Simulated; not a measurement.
# SiNi₂O₄: relaxation

The input file (plane waves):

```yaml
crystal:
  lattice:
    - [0.0, 3.94034501, 3.94034501]
    - [3.94034501, 0.0, 3.94034501]
    - [3.94034501, 3.94034501, 0.0]
  atoms:
    - { symbol: Ni, position: [0.5, 0.5, 0.5] }
    - { symbol: Ni, position: [0.0, 0.5, 0.5] }
    - { symbol: Ni, position: [0.5, 0.5, 0.0] }
    - { symbol: Ni, position: [0.5, 0.0, 0.5] }
    - { symbol: Si, position: [0.125, 0.125, 0.125] }
    - { symbol: Si, position: [0.875, 0.875, 0.875] }
    - { symbol: O, position: [0.2434, 0.2434, 0.2434] }
    - { symbol: O, position: [0.2302, 0.7566, 0.7566] }
    - { symbol: O, position: [0.2434, 0.2434, 0.7698] }
    - { symbol: O, position: [0.7566, 0.2302, 0.7566] }
    - { symbol: O, position: [0.7698, 0.2434, 0.2434] }
    - { symbol: O, position: [0.7566, 0.7566, 0.7566] }
    - { symbol: O, position: [0.2434, 0.7698, 0.2434] }
    - { symbol: O, position: [0.7566, 0.7566, 0.2302] }
  symmetry: { detect: false, time_reversal: true }
kpoints:
  mp_grid: { grid: [5, 5, 5], shift: [0, 0, 0] }
magnetization:
  spin_polarized: true
scf:
  occupations: { method: fermi_dirac, width: 0.0956 }
  lower_state_search: "off"
hamiltonian:
  pseudopotentials: { kind: paw }
  xc: pbe
  hubbard:
    projectors: all-electron-ortho-atomic
    sites: [{ species: Ni, l: d, u_eff: 5.4 }]
basis:
  ecutwfc: 420
  fft_grid_basis: typed
relax:
  max_steps: 40
  cell: { p_target: 0.0 }
output:
  forces: true
  stress: true
  eigenvalues: true
  bader: true
  populations: true
  elf: true
  write_potential: true
  volumetric_format: npy
  dos:
    e_range: [-12, 8]
    de: 0.05
    projected: { site_lists: { Ni: [Ni], O: [O], Si: [Si] } }
checkpoint:
  read: saved_state
```

Launch command:

```bash
dft run input.yaml --threads 2 --pin off --max-ram 4096MiB --backend cpu --events-out ev --progress --plain --runs-dir out
```

Origin of the cell: a database entry, scaled a little.

The saved state is a converged single point of the same cell, with its larger moments on Ni1 up, Ni2 up, Ni3 up, Ni4 up.

The program first moved the atoms by about 0.01 Å at random, to leave a saddle point that the symmetry would hold.

Steps («new basis» is an SCF on plane waves selected anew at the same cell):

```json
{"step": "1", "ΔF (meV/atom)": "0.0", "max force component (eV/Å)": "0.765", "P (GPa)": "26.66", "volume (Å³)": "122.36", "SCF iterations": "10", "step was": "accepted"}
{"step": "2", "ΔF (meV/atom)": "-50.0", "max force component (eV/Å)": "0.506", "P (GPa)": "12.32", "volume (Å³)": "128.54", "SCF iterations": "9", "step was": "accepted"}
{"step": "3", "ΔF (meV/atom)": "-64.4", "max force component (eV/Å)": "0.209", "P (GPa)": "-1.11", "volume (Å³)": "135.35", "SCF iterations": "9", "step was": "accepted"}
{"step": "4", "ΔF (meV/atom)": "-65.5", "max force component (eV/Å)": "0.049", "P (GPa)": "-0.02", "volume (Å³)": "134.93", "SCF iterations": "6", "step was": "accepted"}
{"step": "5", "ΔF (meV/atom)": "-65.5", "max force component (eV/Å)": "0.001", "P (GPa)": "0.00", "volume (Å³)": "134.99", "SCF iterations": "6", "step was": "accepted"}
{"step": "6", "ΔF (meV/atom)": "-72.9", "max force component (eV/Å)": "0.001", "P (GPa)": "1.12", "volume (Å³)": "134.99", "SCF iterations": "12", "step was": "new basis"}
{"step": "7", "ΔF (meV/atom)": "-72.9", "max force component (eV/Å)": "0.001", "P (GPa)": "0.08", "volume (Å³)": "135.69", "SCF iterations": "6", "step was": "accepted"}
{"step": "8", "ΔF (meV/atom)": "-72.8", "max force component (eV/Å)": "0.001", "P (GPa)": "0.00", "volume (Å³)": "135.74", "SCF iterations": "6", "step was": "accepted"}
{"step": "9", "ΔF (meV/atom)": "-73.1", "max force component (eV/Å)": "0.001", "P (GPa)": "0.01", "volume (Å³)": "135.74", "SCF iterations": "6", "step was": "new basis"}
```

The starting structure.

Space group Fd-3m (No. 227); the run's cell has a = 5.572 Å, b = 5.572 Å, c = 5.572 Å, α = 60.00°, β = 60.00°, γ = 60.00°. Shortest distances: O–Si 1.62 Å, Ni–O 2.02 Å, O–O 2.64 Å, Ni–Ni 2.79 Å, Ni–Si 3.27 Å, Si–Si 3.41 Å.

After:

Space group Fd-3m (No. 227); the run's cell has a = 5.769 Å, b = 5.769 Å, c = 5.769 Å, α = 60.00°, β = 60.00°, γ = 60.00°. Shortest distances: O–Si 1.67 Å, Ni–O 2.09 Å, O–O 2.73 Å, Ni–Ni 2.88 Å, Ni–Si 3.38 Å, Si–Si 3.53 Å.

```
CELL_PARAMETERS angstrom
-0.00001 4.07908 4.07909
4.07910 -0.00002 4.07910
4.07908 4.07907 0.00000
ATOMIC_POSITIONS crystal
Ni 0.50071 0.49967 0.50018
Ni 0.00069 0.49970 0.50017
Ni 0.50068 0.49971 0.00017
Ni 0.50068 0.99969 0.50016
Si 0.12569 0.12469 0.12517
Si 0.87569 0.87469 0.87517
O 0.24407 0.24308 0.24355
O 0.23083 0.75632 0.75680
O 0.24408 0.24308 0.77004
O 0.75733 0.22982 0.75680
O 0.77056 0.24307 0.24356
O 0.75732 0.75631 0.75680
O 0.24407 0.76957 0.24355
O 0.75732 0.75632 0.23031
```

```
Free energy lowered by                                  : 73.1 meV/atom
Volume change                                           : 10.94 %
Final pressure                                          : 0.01 GPa
Relaxation steps listed                                 : 9
Site moments at the end (small spheres, which read low) : Ni1 +1.7, Ni2 +1.7, Ni3 +1.7, Ni4 +1.7 μB
Total moment                                            : 8.00 μB
```

Caveats: the displaced walk ended near the symmetry of the start; the magnetic state was chosen at the start cell and may not be the lowest after relaxing; the program displaced the start to leave a saddle point.

The run took 930 s of wall time on 2 CPU thread(s) of a shared host, from a saved density.
